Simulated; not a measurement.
**ZrSi (Cmcm), one atom moved along a line**

These are results of DFT PBEsol, scalar-relativistic, plane waves, PAW, not measurements. Cutoff 420 eV, Γ-centred 14×14×12 k-points, Gaussian smearing of 0.15 eV. No spin polarisation. Energies are free energies at this smearing, counted from the undisturbed cell; pressure is positive in compression.

Reference structure (relaxed at this level; it needn't be the usual structure):

```xyz
4
Lattice="1.8652 -4.9405 0.0000 1.8652 4.9405 0.0000 0.0000 0.0000 3.7417" Properties=species:S:1:pos:R:3 pbc="T T T"
Zr    1.8652    1.4352    2.8063
Zr    1.8652   -1.4352    0.9354
Si    1.8652    4.1641    2.8063
Si    1.8652   -4.1641    0.9354
```

Atom 1 (Zr) is moved by x along the Cartesian unit vector (0.000, 1.000, 0.000); the cell and all other atoms stay fixed. The cell is metallic on the mesh throughout.

| x (Å) | ΔE (meV/cell) | force along x on the moved atoms (eV/Å) | pressure (GPa) |
| --- | --- | --- | --- |
| -0.1000 | 53.9 | 1.07 | 0.7 |
| -0.0333 | 6.0 | 0.36 | 0.2 |
| 0.0000 | 0.0 | 0.00 | 0.0 |
| 0.0667 | 26.1 | -0.79 | 0.0 |

Cost: 4 runs of about 3.8 core-minutes in all, on Arm Neoverse V1 (shared hosts).